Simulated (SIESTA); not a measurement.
**NbRu3 under changes of volume**

One of the cells (14.661 Å³/atom); the others are scaled copies at fixed shape and fractional positions:

```
CELL_PARAMETERS angstrom
3.88511 0.00000 0.00000
0.00000 3.88511 0.00000
0.00000 0.00000 3.88511
ATOMIC_POSITIONS crystal
Ru 0.50000 0.00000 0.50000
Ru 0.50000 0.50000 0.00000
Ru 0.00000 0.50000 0.50000
Nb 0.00000 0.00000 0.00000
```

The cell comes from a database or a generator and needn't be the stable form of this composition.

- Program: SIESTA 5.4.2
- Functional: LDA
- Potentials or basis: PseudoDojo 0.4 standard (LDA files)
- Basis: DZP (energy shift 0.003 Ry; two zetas on semicore shells)
- Grid cutoff: 800 Ry
- Energy shift: 0.003 Ry
- k mesh: 7 × 7 × 7
- Occupations: fermi-dirac, width 0.05 eV
- Spin: no spin polarisation

| volume (Å³/atom) | energy over the lowest point (meV/atom) | pressure (GPa) |
| --- | --- | --- |
| 13.781 | 11.07 | 9.7 |
| 14.074 | 0.00 | 2.5 |
| 14.367 | 1.04 | -3.5 |
| 14.661 | 12.99 | -9.3 |
| 14.954 | ? | ? |
| 15.247 | 64.71 | -18.6 |
| 15.540 | 102.31 | -22.5 |

Q: What does the run at 14.954 Å³/atom give?

A: Energy over the lowest point 34.50 meV/atom; pressure -14.2 GPa.

Worked out: A Birch-Murnaghan fit of order 3 (a polynomial in V^(-2/3)) to the other rows has its minimum at 14.19 Å³/atom with B0 = V·E''(V) = 308 GPa and B' = 4.8. It gives 34.58 meV/atom at 14.954 Å³/atom, against the run's 34.50, and -dE/dV = -14.2 GPa, against -14.2.

Energies are extrapolated to zero smearing.

Caveats: the basis of atomic orbitals isn't converged, which shifts pressures, moduli and gaps.

Cost: 7 timed runs behind this (LDA single point; inputs of 4 atoms) took 2.5 to 2.8 min of wall time each (median 2.6 min), on one thread of Intel Xeon 6975P-C (Granite Rapids). Launch command of the longest: `siesta NbRu3.fdf > NbRu3.out 2>&1`. The hosts were shared, so the times are rough.
